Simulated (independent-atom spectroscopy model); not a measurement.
## Photoelectron survey of P₂Pd₃S₈

Material: P₂Pd₃S₈, density 3.615 g/cm³ (from a cell in the Crystallography Open Database). Simulated survey. Each area is atoms × Dirac-Hartree-Slater cross section × dipole angular factor (unpolarised light) × TPP-2M mean free path, with flat transmission and tabulated elemental binding energies, so there are no chemical shifts. The TPP-2M gap parameter is set to 0, which shortens the paths if the solid is an insulator. The tabulated P 2p energy lies about 5 eV above that of elemental phosphorus, near the values of phosphates. Listed are full shells bound by more than 14 eV, with kinetic energy above 150 eV and area above 1 % of the strongest (a doublet is listed only if both partners pass the cuts on binding and kinetic energy, and then whole if its stronger partner passes 1 %); Auger lines and the 2s levels of N, O and F are left out, and shallow levels are bands in real solids.

Conditions: photon energy 1253.6 eV, 60° between source and analyser.

```
binding energy (eV)  assignment  relative intensity
               50.9    Pd 4p3/2                14.2
               55.7    Pd 4p1/2                 7.2
               87.1       Pd 4s                 6.6
              135.3     P 2p3/2                 6.8
              136.2     P 2p1/2                 3.5
              162.5     S 2p3/2                36.9
              163.6     S 2p1/2                18.8
              189.3        P 2s                 8.8
              230.9        S 2s                41.0
              335.2    Pd 3d5/2               100.0
              340.5    Pd 3d3/2                68.5
              532.3    Pd 3p3/2                58.3
              559.9    Pd 3p1/2                27.8
              671.6       Pd 3s                18.4
```

Task: How do the shares of the listed intensity compare with the atomic fractions?

Result: Pd: 72.2 % of the intensity, 23.1 % of the atoms; S: 23.2 % of the intensity, 61.5 % of the atoms; P: 4.6 % of the intensity, 15.4 % of the atoms. Subshell cross sections and mean free paths differ from peak to peak.
